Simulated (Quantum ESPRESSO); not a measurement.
**SnS: single point with PBE**

The system is SnS.

```
Sn S
1.0
     0.00000    3.26514    3.26514
     3.26514    0.00000    3.26514
     3.26514    3.26514    0.00000
Sn S
1 1
Direct
  0.00000 0.00000 0.00000
  0.25000 0.25000 0.25000
```

Measurements of this composition are mostly on another form, of space group No. 62.

* Program: Quantum ESPRESSO 7.5
* Task: single point
* Functional: PBE
* Potentials or basis: SG15 PBE 1.2
* Cutoff: 952 eV
* Density cutoff: 3810 eV
* k mesh: 6 × 6 × 6
* Occupations: fermi-dirac, width 0.05 eV
* Spin: no spin polarisation
* Mixing beta: 0.5
* Most SCF iterations: 120
* SCF threshold: 4e-10 Ry

* Pressure: 0.0 GPa
* Band gap on the k mesh: 0.32 eV, indirect (least direct gap 0.74 eV)

Levels at points of the mesh, in eV from the valence-band top:
| k point | band 6 | band 7 | band 8 | band 9 | band 10 | band 11 | band 12 | band 13 | band 14 | band 15 |
| --- | --- | --- | --- | --- | --- | --- | --- | --- | --- | --- |
| (0.00, 0.00, 0.00) | -12.85 | -4.86 | -2.25 | -2.25 | -2.25 | 1.95 | 1.95 | 1.95 | 5.59 | 7.91 |
| (0.00, 0.00, -0.50) | -12.31 | -6.92 | -2.72 | -2.72 | -1.90 | 2.64 | 2.64 | 3.32 | 7.04 | 8.15 |
| (0.00, -0.50, -0.50) | -12.11 | -7.19 | -3.39 | -3.39 | -0.42 | 0.32 | 4.60 | 4.60 | 5.70 | 8.07 |

Run time: 7 s on 4 MPI ranks on Arm Neoverse V1 (shared host), peak memory 0.32 GiB a rank.

Caveat: spin-orbit coupling is left out, which moves the levels of the heavy elements. A k mesh can miss the band edges.
